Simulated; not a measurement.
**Co2Ge: enthalpy against pressure**

Co2Ge, P6_3/mmc, a = 3.947 Å, c = 4.932 Å. The structure is a Materials Project entry; whether it is the stable form wasn't checked. The program: PBEsol, PAW, 420 eV, Γ-centred 12×12×8 mesh on 6 atoms, Gaussian smearing 0.10 eV; no spin polarisation. Cell and atoms are relaxed at each pressure, and no other structure is tried, so the rows at high pressure may lie past a change of phase. y is the enthalpy over the state at zero pressure; there V0 = 11.091 Å³/atom. The pressures are the targets, met within 0.06 GPa.

| P (GPa) | y (eV/atom) |
| --- | --- |
| -3.0 | -0.2090 |
| 0.0 | 0.0000 |
| 3.0 | 0.2063 |
| 8.0 | 0.5446 |
| 15.0 | 1.0079 |
| 30.0 | ? |
| 60.0 | 3.7719 |

Problem. Fit y = c1 P + c2 P² + c3 P³ to the other rows, say what c1 and c2 mean, and predict the missing value.

Solution. Least squares on the rows shown. y = 0.069194 P − 0.00014298 P² + 6.2490×10⁻⁷ P³. Since dH/dP = V, c1 is V0: 0.069194 eV/GPa × 160.2 = 11.085 Å³ against 11.091; c2 = −V0/(2B0) gives B0 = 242 GPa, where a Birch–Murnaghan fit to the volumes of the same runs (not shown) gives 230 GPa: a cubic over this range folds the higher terms into c2. At P = 30.0 the fit asked for gives 1.9640 eV/atom. The run gave 1.9659 eV/atom, so the fit is 0.0019 eV/atom too low, 0.048 % of the span of the series, against an rms of 0.00008 eV/atom on the fitted rows. With a term in P⁴ added, a fit to the same known rows predicts 1.9670 eV/atom, a smaller miss on the other side.

Spin polarisation was left out, and a magnetic state may lie lower.

Time and hardware: 7 of the runs behind this (inputs of 6 atoms) took 2.5 to 2.8 min of wall time each (median 2.6 min), on one thread of Arm Neoverse N1. For example: PBEsol cell relaxation, 2.8 min. Launch command: `dft run input.yaml --threads 1 --pin off --max-ram 2560MiB --backend cpu --events-out ev --progress --plain --runs-dir out`. The hosts were shared with other jobs. The program was a development build.
